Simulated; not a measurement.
# CoPd (R-3m): a series of runs

Runs on CoPd. Level: LDA. Tasks: single point, equation of state.

All numbers are computed with an electronic-structure code; they aren't measurements. Logs are shortened: lines on timing, memory, paths and dates and some standing lists are left out, and cuts for length are marked.

**1. The structure**

Symmetry: R-3m, No. 166, trigonal system. The conventional cell has a = 2.692 Å, b = 2.692 Å, c = 12.882 Å, α = 90.00°, β = 90.00°, γ = 120.00°. Pd (site symmetry -3m) has 6 Co at 2.65 Å and 6 Pd at 2.69 Å as nearest neighbours. Co (site symmetry -3m) is surrounded by 6 Pd at 2.65 Å and 6 Co at 2.69 Å.

The cell comes from a database or a generator and needn't be the stable form of this composition.

**2. Single point, LDA, collinear spin, ferromagnetic start, 12.66 Å³/atom (volume scaled by 0.94)**

input.yaml

```yaml
crystal:
  lattice:
    - [1.3184573326, 0.7612116959, 4.2062637792]
    - [-1.3184573326, 0.7612116959, 4.2062637792]
    - [0.0, -1.5224233917, 4.2062637792]
  atoms:
    - { symbol: Pd, position: [0.5, 0.5, 0.5] }
    - { symbol: Co, position: [0.0, 0.0, 0.0], spin: 2.0 }
hamiltonian:
  xc: lda
  pseudopotentials: { kind: paw }
magnetization:
  spin_polarized: true
kpoints:
  mp_grid: { grid: [11, 11, 11] }
scf:
  occupations: { method: fermi_dirac, width: 0.05 }
output:
  forces: true
  stress: true
  eigenvalues: true
```

Potentials or basis: built-in PAW.

Started as:

```console
$ dft run input.yaml --threads 2 --pin off --max-ram 5632MiB --backend cpu --events-out ev --progress --plain --runs-dir out
```

The log of the run:

```text
Warning: RAYON_NUM_THREADS=2 ignored (pool sized by the plan → 2); use --threads N
basis.fft_grid_basis auto: the FFT boxes are laid along the combinations [[1, 0, -1], [0, 1, -1], [0, 0, 1]] of the cell's own vectors, 2.637, 2.637 and 4.473 Å long. The dense box has 18×18×30 points. Along the cell's own vectors, as sized, it would have 30×30×30, 2.78 times as many. Of the 12 symmetry operations that the crystal satisfies within crystal.symmetry.tolerance (time reversal apart; of a slab, those that keep its plane) the dense box along the cell's own vectors carries 12, and the one as laid loses 8 of those. basis.fft_grid_basis: typed keeps the cell's own vectors: state it where this run's energies or levels are differenced outside the engine with another run's, or held beside a run that keeps those vectors.
Engine: dft, x86_64-unknown-linux-gnu
Pseudopotentials: kind: paw
Pseudopotential: Pd, paw, valence charge 18, recommended cutoff 420 eV (normal), Pd.paw
Pseudopotential: Co, paw, valence charge 17, recommended cutoff 420 eV (normal), Co.paw
Functional definition: SPW92
  exchange = slater_x
  correlation = pw_c
Crystal: 2 atoms, lattice volume = 25.329 Å³
Basis set: ecut = 420 eV, 501 PW (Γ), FFT grids on a1−a3, a2−a3, a3
Bands: 23, of which v1, the nominal top of the filled ones, is band 18 counted from 1 (17 counted from 0)
Symmetry: 12 space group operations
Space group: R-3m (ITA 166), of the structure as read, at distance tolerance 2.9e-5 Å
Magnetic group: BNS 166.97 (UNI 1327), of the structure as read, at distance tolerance 2.9e-5 Å
k-points: 146 of 1331
Non-local potential: Pd, projectors of the file, l = 0: 2, l = 1: 2, l = 2: 2, l = 3: 1
Non-local potential: Co, projectors of the file, l = 0: 3, l = 1: 2, l = 2: 3, l = 3: 1
PAW form: soft (Blöchl's): semilocal exchange-correlation on the pseudo side does not see the compensation charge
PAW frozen core: Pd, regenerated for the run's functional, and the local potential with it (the file was generated under x = pbe(κ = 0.804, μ = 0.2195149727645171), c = pbe(β = 0.06672455060314922))
PAW frozen core: Co, regenerated for the run's functional, and the local potential with it (the file was generated under x = pbe(κ = 0.804, μ = 0.2195149727645171), c = pbe(β = 0.06672455060314922))
PAW one-centre angular grid: Pd, 590 points (default); XC on 64 Gauss nodes
PAW one-centre angular grid: Co, 590 points (default); XC on 64 Gauss nodes
Initial density: superposition of atomic densities (chi_scale 0.1, normalization cell)
Starting moments: Σ|m| = 2 μB on 1 of 2 sites
Initial wavefunctions: pseudopotential atomic-orbital guess
Functional: x = slater, c = lda
SCF iter   1: F=—  HF=-11908.764348 eV  |F-HF|=—  |Δ(HF+E_count)|=         —  Δρ=1.87e-1 (↑1.24e-1 ↓1.87e-1)  dr2=3.36e1  dr2_m=1.31e0  M=1.158 μB ∫|m|=1.194 μB  β_m=0.30  ethr=3.10e-3  ⟨swp⟩=5.6  Hψ=26575  notcnv=0
Mixer restart at iter 1: flushing history
preconditioner: auto → none  [metal: Δε(μ)=0.002 eV  Ē_g=9.310 eV  σ=0.050 eV  W_gap=0.01  n_scr=8 (ndim 8)  ℏωp=32.2 eV  f_vac=0.000  D(μ)=3.01/eV (n_scr^D=36)  sad-step TF]
SCF iter   2: F=—  HF=-11907.646597 eV  |F-HF|=—  |Δ(HF+E_count)|=    1.12e0  Δρ=6.85e-2 (↑4.19e-2 ↓6.85e-2)  dr2=5.86e0  dr2_m=5.05e-2  M=1.800 μB ∫|m|=1.860 μB  β_m=0.36  ethr=3.10e-3  ⟨swp⟩=2.9  Hψ=14862  notcnv=0  defer=59
SCF iter   3: F=—  HF=-11907.193643 eV  |F-HF|=—  |Δ(HF+E_count)|=   4.53e-1  Δρ=5.43e-2 (↑4.40e-2 ↓5.43e-2)  dr2=6.57e-1  dr2_m=3.59e-1  M=2.136 μB ∫|m|=2.232 μB  β_m=0.39  ethr=3.10e-3  ⟨swp⟩=2.9  Hψ=13631  notcnv=0  defer=59
SCF iter   4: F=—  HF=-11907.179385 eV  |F-HF|=—  |Δ(HF+E_count)|=   1.43e-2  Δρ=5.40e-2 (↑1.87e-2 ↓5.40e-2)  dr2=6.24e-1  dr2_m=1.99e-1  M=2.162 μB ∫|m|=2.271 μB  β_m=0.37  ethr=1.88e-3  ⟨swp⟩=2.4  Hψ=11523  notcnv=0  defer=85
SCF iter   5: F=—  HF=-11907.067207 eV  |F-HF|=—  |Δ(HF+E_count)|=   1.12e-1  Δρ=1.65e-2 (↑1.42e-2 ↓1.65e-2)  dr2=7.65e-3  dr2_m=5.26e-2  M=2.148 μB ∫|m|=2.263 μB  β_m=0.55  ethr=1.78e-3  ⟨swp⟩=2.1  Hψ=9228  notcnv=0  defer=85
SCF iter   6: F=—  HF=-11907.079062 eV  |F-HF|=—  |Δ(HF+E_count)|=   1.19e-2  Δρ=5.47e-3 (↑3.20e-3 ↓5.47e-3)  dr2=5.97e-3  dr2_m=2.99e-3  M=2.144 μB ∫|m|=2.276 μB  β_m=0.55  ethr=2.19e-5  ⟨swp⟩=2.0  Hψ=13958  notcnv=0  defer=85
SCF iter   7: F=—  HF=-11907.084878 eV  |F-HF|=—  |Δ(HF+E_count)|=         —  Δρ=4.66e-3 (↑3.15e-3 ↓4.66e-3)  dr2=6.36e-3  dr2_m=1.87e-3  M=2.143 μB ∫|m|=2.277 μB  β_m=0.55  ethr=1.71e-5  ⟨swp⟩=2.4  Hψ=8834  notcnv=0  defer=85
Mixer restart at iter 7: flushing history
SCF iter   8: F=—  HF=-11907.093474 eV  |F-HF|=—  |Δ(HF+E_count)|=   8.60e-3  Δρ=4.76e-3 (↑3.82e-3 ↓4.76e-3)  dr2=1.41e-2  dr2_m=2.86e-4  M=2.146 μB ∫|m|=2.283 μB  β_m=0.41  ethr=1.71e-5  ⟨swp⟩=2.1  Hψ=13408  notcnv=0  defer=85
SCF iter   9: F=—  HF=-11907.089694 eV  |F-HF|=—  |Δ(HF+E_count)|=   3.78e-3  Δρ=2.34e-3 (↑8.89e-4 ↓2.34e-3)  dr2=1.17e-3  dr2_m=4.97e-4  M=2.141 μB ∫|m|=2.278 μB  β_m=0.47  ethr=1.71e-5  ⟨swp⟩=2.2  Hψ=11900  notcnv=0  defer=85
SCF iter  10: F=—  HF=-11907.091018 eV  |F-HF|=—  |Δ(HF+E_count)|=   1.32e-3  Δρ=1.73e-3 (↑8.12e-4 ↓1.73e-3)  dr2=7.55e-4  dr2_m=1.68e-4  M=2.139 μB ∫|m|=2.277 μB  β_m=0.46  ethr=3.34e-6  ⟨swp⟩=1.7  Hψ=8748  notcnv=0  defer=85
SCF iter  11: F=—  HF=-11907.091283 eV  |F-HF|=—  |Δ(HF+E_count)|=   2.66e-4  Δρ=8.22e-4 (↑2.16e-4 ↓8.22e-4)  dr2=1.21e-4  dr2_m=6.08e-5  M=2.138 μB ∫|m|=2.277 μB  β_m=0.63  ethr=2.16e-6  ⟨swp⟩=2.0  Hψ=8425  notcnv=0  defer=85
SCF iter  12: F=—  HF=-11907.091290 eV  |F-HF|=—  |Δ(HF+E_count)|=   7.03e-6  Δρ=3.39e-4 (↑4.52e-5 ↓3.39e-4)  dr2=3.52e-5  dr2_m=5.74e-6  M=2.138 μB ∫|m|=2.277 μB  β_m=0.60  ethr=3.45e-7  ⟨swp⟩=2.1  Hψ=8825  notcnv=0  defer=85
SCF iter  13: F=—  HF=-11907.091291 eV  |F-HF|=—  |Δ(HF+E_count)|=   1.03e-6  Δρ=7.92e-5 (↑2.35e-5 ↓7.92e-5)  dr2=2.26e-6  dr2_m=2.08e-7  M=2.138 μB ∫|m|=2.277 μB  β_m=0.64  ethr=1.01e-7  ⟨swp⟩=1.2  Hψ=6780  notcnv=0  defer=85
SCF iter  14: F=—  HF=-11907.091291 eV  |F-HF|=—  |Δ(HF+E_count)|=   6.33e-8  Δρ=2.97e-6 (↑2.82e-6 ↓2.97e-6)  dr2=2.81e-9  dr2_m=1.08e-9  M=2.138 μB ∫|m|=2.277 μB  β_m=0.71  ethr=6.46e-9  ⟨swp⟩=1.8  Hψ=7350  notcnv=0  defer=85
SCF iter  15: F=-11907.091291 eV  HF=-11907.091291 eV  |F-HF|=1.08e-9  |Δ(HF+E_count)|=   5.15e-9  Δρ=2.16e-6 (↑8.13e-7 ↓2.16e-6)  dr2=1.40e-9  dr2_m=1.78e-10  M=2.138 μB ∫|m|=2.277 μB  ethr=8.02e-12  ⟨swp⟩=2.7  Hψ=21749  notcnv=0
SCF 1 converged in 15 iterations: F = -11907.091291 eV  dr2 = 1.40e-9
SCF converged after 15 iterations
Magnetization: 2.1381 μB (18.5690 up, 16.4310 down)
Absolute magnetization: 2.2772 μB (∫|ρ↑−ρ↓|, with the PAW one-centre terms)
Spin contamination: 0.0442 ħ² per cell (⟨S²⟩ above its minimum at these occupations)
Per-site moments (μB) at R_I (Å): [(0.3220121608653777, 1.0709867017214494), (1.878637286090397, 1.0709867017214494)]
Free energy (F): -11907.091291 eV
Harris-Foulkes:  -11907.091291 eV  (|F-HF|=1.08e-9)
Internal energy: -11907.074737 eV  (E = F + TS)
E sigma→0 (E₀):  -11907.083014 eV
Entropy (-TS):   -0.016554 eV (-8.277 meV/atom)
Fermi energy:    19.586604 eV
--- Per-component energies (eV) ---
  E_band       = -376.773363
  E_kinetic    = 966.312572
  E_local      = -4593.789271  (includes V_loc(G=0)·N_el)
  E_nonlocal   = 683.753164
  E_hartree    = 1902.102458
  E_xc         = -325.258849
  E_vxc        = -415.890838  (∫ρ·V_xc dr)
  E_paw        = -5075.578077  (= ΣΔE_a)
  E_vpaw       = -821.361425  (= ΣTr[D̂ρ^β])
  E_aug_tail   = 0.000194  (compensation charges beyond the density's cutoff)
  E_ewald      = -5465.715913
  E_core_change = 1.098984  (= ΣΔE_core)
  E_smearing   = -0.016554  (= −TS)
  E_closure    = 0.000000  (closes the sum)
  Σ components = -11907.091291   (vs F -11907.091291, Δ=0.00e0)
--- Forces (eV/Å), atoms counted from 1 ---
  atom   1  Pd    -0.00000000     0.00000000     0.00000000
  atom   2  Co    -0.00000000     0.00000000     0.00000000
  max |Σ_I F_I| component: 1.35e-28 eV/Å
--- Stress (GPa, compression-positive) ---
       -5.447194       0.000000       0.000000
        0.000000      -5.447194       0.000000
        0.000000       0.000000      -4.569502
  P = ⅓ Tr σ = -5.1546 GPa (-51.546 kbar)
--- Band table (eV; the first three rows and the last of 292) ---
  k-point 0 ↑: bands = ["-75.6999", "-65.1684", "-39.4418", "-39.2506", "-39.2506", "-31.0036", "-30.6590", "-30.6590", "11.0821", "13.5845", "15.9399", "15.9399", "16.6871", "16.6871", "16.7414", "17.9058", "17.9058", "18.9216", "18.9216", "19.8140", "26.3904", "36.6976", "38.9061"]
  k-point 1 ↑: bands = ["-75.6986", "-65.1632", "-39.4402", "-39.2612", "-39.2533", "-30.9987", "-30.6992", "-30.6686", "11.3672", "13.7897", "15.8030", "16.1216", "16.5208", "16.7564", "16.8091", "17.8166", "17.9407", "17.9671", "18.8553", "21.0453", "26.4748", "36.7540", "38.3572"]
  k-point 2 ↑: bands = ["-75.6950", "-65.1495", "-39.4359", "-39.2894", "-39.2603", "-30.9856", "-30.8062", "-30.6945", "12.1621", "14.2867", "15.5408", "16.0117", "16.5758", "16.9232", "16.9759", "17.1608", "17.6583", "18.0686", "18.6816", "22.6795", "26.8497", "34.3361", "37.5920"]
  k-point 145 ↓: bands = ["-73.5363", "-64.8979", "-37.3163", "-37.1735", "-37.1646", "-30.7078", "-30.4473", "-30.4167", "13.2386", "13.7301", "15.9451", "16.1899", "16.5891", "17.5784", "18.1170", "18.8173", "18.8918", "19.0116", "19.8250", "19.9657", "33.8329", "35.8488", "37.4241"]
```

It took 21 s on 2 threads of Intel Xeon at 2.50GHz (Skylake/Cascade Lake), shared host; peak memory 0.45 GiB.

Results:

* Free energy: -11907.0913 eV
* Pressure: -5.2 GPa
* Band gap on the k mesh: none (metal or under the smearing width)
* Net moment: 2.14 μB per cell
* Absolute moment: 2.28 μB per cell
* Site moments: Pd +0.32; Co +1.88 μB

Caveat: the PAW data sets come from PBE, with cores solved anew for the run's functional, which leaves a small shift of forces and pressure.

**3. Single point, LDA, collinear spin, ferromagnetic start, 12.93 Å³/atom (volume scaled by 0.96)**

input.yaml, as its differences from that of step 2:

```diff
@@ -2,5 +2,5 @@
   lattice:
-    - [1.3184573326, 0.7612116959, 4.2062637792]
-    - [-1.3184573326, 0.7612116959, 4.2062637792]
-    - [0.0, -1.5224233917, 4.2062637792]
+    - [1.3277425493, 0.7665725182, 4.2358863311]
+    - [-1.3277425493, 0.7665725182, 4.2358863311]
+    - [0.0, -1.5331450365, 4.2358863311]
   atoms:
@@ -21 +21,5 @@
   eigenvalues: true
+  write_density: true
+  write_potential: true
+  elf: true
+  volumetric_format: npy
```

Potentials or basis: built-in PAW.

Started as:

```console
$ dft run input.yaml --threads 2 --pin off --max-ram 5632MiB --backend cpu --events-out ev --progress --plain --runs-dir out
```

It took 34 s on 2 threads of Intel Xeon at 2.50GHz (Skylake/Cascade Lake), shared host; peak memory 0.46 GiB.

It converged, with:

| Item | Value |
| --- | --- |
| Free energy | -11907.0668 eV |
| Pressure | -9.3 GPa |
| Band gap on the k mesh | none (metal or under the smearing width) |
| Net moment | 2.15 μB per cell |
| Absolute moment | 2.29 μB per cell |
| Site moments | Pd +0.32; Co +1.90 μB |

Caveat: the PAW data sets come from PBE, with cores solved anew for the run's functional, which leaves a small shift of forces and pressure.

**4. Single point, LDA, collinear spin, ferromagnetic start, 13.20 Å³/atom (volume scaled by 0.98)**

input.yaml, as its differences from that of step 3:

```diff
@@ -2,5 +2,5 @@
   lattice:
-    - [1.3277425493, 0.7665725182, 4.2358863311]
-    - [-1.3277425493, 0.7665725182, 4.2358863311]
-    - [0.0, -1.5331450365, 4.2358863311]
+    - [1.3368996838, 0.7718593923, 4.2651002635]
+    - [-1.3368996838, 0.7718593923, 4.2651002635]
+    - [0.0, -1.5437187847, 4.2651002635]
   atoms:
```

Started as:

```console
$ dft run input.yaml --threads 2 --pin off --max-ram 5632MiB --backend cpu --events-out ev --progress --plain --runs-dir out
```

It took 32 s on 2 threads of Intel Xeon at 2.50GHz (Skylake/Cascade Lake), shared host; peak memory 0.46 GiB.

Results (log left out):

| Item | Value |
| --- | --- |
| Free energy | -11907.0291 eV |
| Pressure | -13.0 GPa |
| Band gap on the k mesh | none (metal or under the smearing width) |
| Net moment | 2.16 μB per cell |
| Absolute moment | 2.31 μB per cell |
| Site moments | Pd +0.31; Co +1.92 μB |

Caveat: the PAW data sets come from PBE, with cores solved anew for the run's functional, which leaves a small shift of forces and pressure.

**5. Single point, LDA, collinear spin, ferromagnetic start, 13.47 Å³/atom**

input.yaml, as its differences from that of step 4:

```diff
@@ -2,5 +2,5 @@
   lattice:
-    - [1.3368996838, 0.7718593923, 4.2651002635]
-    - [-1.3368996838, 0.7718593923, 4.2651002635]
-    - [0.0, -1.5437187847, 4.2651002635]
+    - [1.3459330638, 0.7770748167, 4.2939193827]
+    - [-1.3459330638, 0.7770748167, 4.2939193827]
+    - [0.0, -1.5541496334, 4.2939193827]
   atoms:
```

Started as:

```console
$ dft run input.yaml --threads 2 --pin off --max-ram 5632MiB --backend cpu --events-out ev --progress --plain --runs-dir out
```

Wall time 39 s (2 threads of Intel Xeon at 2.50GHz (Skylake/Cascade Lake), shared host); peak memory 0.46 GiB.

Results (log left out):

```yaml
Free_energy: -11906.9799 eV
Pressure: -16.2 GPa
Band_gap_on_the_k_mesh: none (metal or under the smearing width)
Net_moment: 2.17 μB per cell
Absolute_moment: 2.32 μB per cell
Site_moments: Pd +0.31; Co +1.93 μB
```

Caveat: the PAW data sets come from PBE, with cores solved anew for the run's functional, which leaves a small shift of forces and pressure.

**6. Single point, LDA, collinear spin, ferromagnetic start, 13.74 Å³/atom (volume scaled by 1.02)**

input.yaml, as its differences from that of step 5:

```diff
@@ -2,5 +2,5 @@
   lattice:
-    - [1.3459330638, 0.7770748167, 4.2939193827]
-    - [-1.3459330638, 0.7770748167, 4.2939193827]
-    - [0.0, -1.5541496334, 4.2939193827]
+    - [1.3548467876, 0.7822211575, 4.3223567636]
+    - [-1.3548467876, 0.7822211575, 4.3223567636]
+    - [0.0, -1.564442315, 4.3223567636]
   atoms:
```

Potentials or basis: built-in PAW.

Started as:

```console
$ dft run input.yaml --threads 2 --pin off --max-ram 5632MiB --backend cpu --events-out ev --progress --plain --runs-dir out
```

It took 31 s on 2 threads of Intel Xeon at 2.50GHz (Skylake/Cascade Lake), shared host; peak memory 0.47 GiB.

It converged, with:

* Free energy: -11906.9205 eV
* Pressure: -19.0 GPa
* Band gap on the k mesh: none (metal or under the smearing width)
* Net moment: 2.17 μB per cell
* Absolute moment: 2.33 μB per cell
* Site moments: Pd +0.30; Co +1.95 μB

Caveat: the PAW data sets come from PBE, with cores solved anew for the run's functional, which leaves a small shift of forces and pressure.

**7. Single point, LDA, collinear spin, ferromagnetic start, 14.01 Å³/atom (volume scaled by 1.04)**

input.yaml, as its differences from that of step 6:

```diff
@@ -2,5 +2,5 @@
   lattice:
-    - [1.3548467876, 0.7822211575, 4.3223567636]
-    - [-1.3548467876, 0.7822211575, 4.3223567636]
-    - [0.0, -1.564442315, 4.3223567636]
+    - [1.3636447405, 0.787300658, 4.3504248018]
+    - [-1.3636447405, 0.787300658, 4.3504248018]
+    - [0.0, -1.574601316, 4.3504248018]
   atoms:
```

Started as:

```console
$ dft run input.yaml --threads 2 --pin off --max-ram 5632MiB --backend cpu --events-out ev --progress --plain --runs-dir out
```

Wall time 34 s (2 threads of Intel Xeon at 2.50GHz (Skylake/Cascade Lake), shared host); peak memory 0.47 GiB.

The run converged. Its results:

| Item | Value |
| --- | --- |
| Free energy | -11906.8523 eV |
| Pressure | -21.5 GPa |
| Band gap on the k mesh | none (metal or under the smearing width) |
| Net moment | 2.18 μB per cell |
| Absolute moment | 2.34 μB per cell |
| Site moments | Pd +0.29; Co +1.96 μB |

Caveat: the PAW data sets come from PBE, with cores solved anew for the run's functional, which leaves a small shift of forces and pressure.

**8. Single point, LDA, collinear spin, ferromagnetic start, 14.28 Å³/atom (volume scaled by 1.06)**

input.yaml

```yaml
crystal:
  lattice:
    - [1.37233061, 0.7923154471, 4.378135261]
    - [-1.37233061, 0.7923154471, 4.378135261]
    - [0.0, -1.5846308942, 4.378135261]
  atoms:
    - { symbol: Pd, position: [0.5, 0.5, 0.5] }
    - { symbol: Co, position: [0.0, 0.0, 0.0], spin: 2.0 }
hamiltonian:
  xc: lda
  pseudopotentials: { kind: paw }
magnetization:
  spin_polarized: true
kpoints:
  mp_grid: { grid: [11, 11, 11] }
scf:
  occupations: { method: fermi_dirac, width: 0.05 }
output:
  forces: true
  stress: true
  eigenvalues: true
```

Started as:

```console
$ dft run input.yaml --threads 2 --pin off --max-ram 5632MiB --backend cpu --events-out ev --progress --plain --runs-dir out
```

Wall time 30 s (2 threads of Intel Xeon at 2.50GHz (Skylake/Cascade Lake), shared host); peak memory 0.47 GiB.

Results (log left out):

* Free energy: -11906.7764 eV
* Pressure: -23.6 GPa
* Band gap on the k mesh: none (metal or under the smearing width)
* Net moment: 2.18 μB per cell
* Absolute moment: 2.35 μB per cell
* Site moments: Pd +0.29; Co +1.97 μB

Caveat: the PAW data sets come from PBE, with cores solved anew for the run's functional, which leaves a small shift of forces and pressure.

**9. Equation of state, LDA, collinear spin, ferromagnetic start**

Potentials or basis: built-in PAW.

No new run: the results of the series are fitted here.

Results:

```
Equilibrium volume                        : 12.38 Å³/atom (rough: see the caveat)
Bulk modulus at fixed shape and positions : 236 GPa (rough)
```

Energy against volume, from the lowest point:
```csv
volume (Å³/atom),energy (meV/atom)
12.665,0.00
12.934,12.26
13.203,31.10
13.473,55.72
13.742,85.40
14.012,119.51
14.281,157.45
```

Caveat: the minimum lies near or beyond the end of the volumes run; the cell was scaled at fixed shape and fractional positions, which overstates the stiffness of a crystal with free parameters, most of all of layers and chains.
